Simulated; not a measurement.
Theory: DFT PBE+D3(BJ), scalar-relativistic, plane waves, PAW. All cells share a 420 eV cutoff and Γ-centred k meshes spaced at most about 0.3 Å⁻¹ (2π included). No spin polarisation.

Each guess is relaxed in cell and atoms at zero pressure, on a coarse mesh first where it starts far from rest and then on a converged one. The steps can't lower the symmetry of the start, but it can rise. Energies are static (0 K, no zero-point motion).

This guess for SiO₂ isn't its lowest structure:

```yaml
crystal:
  lattice:
    - [1.97543, -7.56000, 0.00000]
    - [1.97543, 7.56000, 0.00000]
    - [0.00000, 0.00000, 3.95087]
  atoms:
    - { symbol: Si, position: [0.87500, 0.12500, 0.75000] }
    - { symbol: Si, position: [0.12500, 0.87500, 0.25000] }
    - { symbol: O, position: [0.87500, 0.12500, 0.25000] }
    - { symbol: O, position: [0.37500, 0.62500, 0.75000] }
    - { symbol: O, position: [0.12500, 0.87500, 0.75000] }
    - { symbol: O, position: [0.62500, 0.37500, 0.25000] }
```

Problem. What does it relax into?

Solution. Cmcm at 19.7 Å³/atom → Cmcm at 9.9 Å³/atom. Conventional cell: a = 2.884 Å, b = 11.541 Å, c = 3.561 Å. Si is surrounded by 5 O at 1.65–1.82 Å; O on its first site has 3 Si at 1.74–1.82 Å; O on its second site is surrounded by 2 Si at 1.65 Å.

```
Si O
1.0
     1.44196   -5.77036    0.00000
     1.44196    5.77036    0.00000
     0.00000    0.00000    3.56068
Si O
2 4
Direct
  0.90775 0.09225 0.75000
  0.09225 0.90775 0.25000
  0.94180 0.05820 0.25000
  0.33874 0.66126 0.75000
  0.05820 0.94180 0.75000
  0.66126 0.33874 0.25000
```

Problem. How far does this end lie above the lowest form of SiO₂ relaxed in the same way, and what is that form?

Solution. It lies 219 meV/atom above the lowest of the 10 forms computed, a structure that the Crystallography Open Database (COD) lists. Space group P3_221 (No. 154), trigonal, a = 4.915 Å, c = 5.422 Å. Around Si lie 4 O at 1.62–1.63 Å; O is surrounded by 2 Si at 1.62–1.63 Å. That form has 12.6 Å³/atom and a gap of 5.83 eV on its mesh; the guess's end has 5.27 eV. Counting O atoms around Si (those within 1.25 times the shortest such distance or 1.15 times the sum of covalent radii), the guess's end has Si 5 and the lowest form has Si 4. Shaken at random and relaxed again, the guess's end came back.

Kohn–Sham gaps at this level usually fall short of measured ones. Some structure types and database cells were kept out of the candidates from the start, so a known form may be missing.
